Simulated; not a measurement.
A crystal relaxed with r2SCAN+rVV10 in a PAW code has space group P6_3mc (No. 186) and a = 4.171 Å, c = 7.085 Å.

```json
{"atom": "Li", "site": "2b", "x": "0.3333", "y": "0.6667", "z": "0.1148"}
{"atom": "Xx", "site": "2b", "x": "0.3333", "y": "0.6667", "z": "0.5494"}
{"atom": "H", "site": "2b", "x": "0.3333", "y": "0.6667", "z": "0.3785"}
{"atom": "H", "site": "6c", "x": "0.1751", "y": "0.3501", "z": "0.6077"}
```

With r2SCAN the valence top lies at Γ–M (0.08 of the way from Γ) and the conduction bottom at L–M (0.53 of the way from L), 7.33 eV higher; the smallest vertical gap, at L–M (0.70 of the way from L), is 7.70 eV. With HSE06 the valence top lies at Γ–M (0.08 of the way from Γ) and the conduction bottom at L–M (0.53 of the way from L), 8.16 eV higher; the smallest vertical gap, at L–M (0.70 of the way from L), is 8.55 eV. PBE gives an indirect gap of 6.89 eV, from Γ–M (0.10 of the way from Γ) to L–M (0.50 of the way from L); the least direct gap is 7.26 eV at L–M (0.70 of the way from L). Meshes: r2SCAN 12×12×4, HSE06 6×6×2, PBE 12×12×4. r2SCAN's ε∞ is 2.4 along x and y, 2.3 along z.

Q: Which element is Xx?
A. Tl
B. B
C. In
D. Ga

A: B. Xx is B: LiBH4 (started from an entry of an open crystallographic database) with hydrogen sites as listed. Li has 7 H at 1.87–2.09 Å and 3 B at 2.45 Å; B has 4 H at 1.21–1.22 Å and 3 Li at 2.45 Å; H has 1 B at 1.21 Å and 1 Li at 1.87 Å; H has 1 B at 1.22 Å and 2 Li at 2.09 Å.

(Simulation; spin polarisation is off.)

Where an edge lies off the special points, it is a point of the mesh or the k point where a search put PBE's edge or least direct gap, reused for the other functionals, whose own edges may lie a little apart; PBE's own value is read along its path and can be a few hundredths of an eV high.

The meshes of the hybrids are coarse, so their gaps aren't converged to the digits shown.

Run times: 8 timed runs behind this (inputs of 12 atoms) took 4.3 to 73 s of wall time each (median 29 s), on 4 threads of Intel Xeon at 2.7 GHz. Among them: PBE band structure, 6.1 s; r2SCAN single point, 9.4 s; r2SCAN+rVV10 relaxation, 35 s; HSE06 single point, 72 s. Launch command: `dft run input.yaml --threads 4 --pin off --max-ram 7372MiB --backend cpu --events-out ev --progress --plain --runs-dir out`. Each time covers all that its run computed. The hosts were shared with other jobs. The program was a development build.
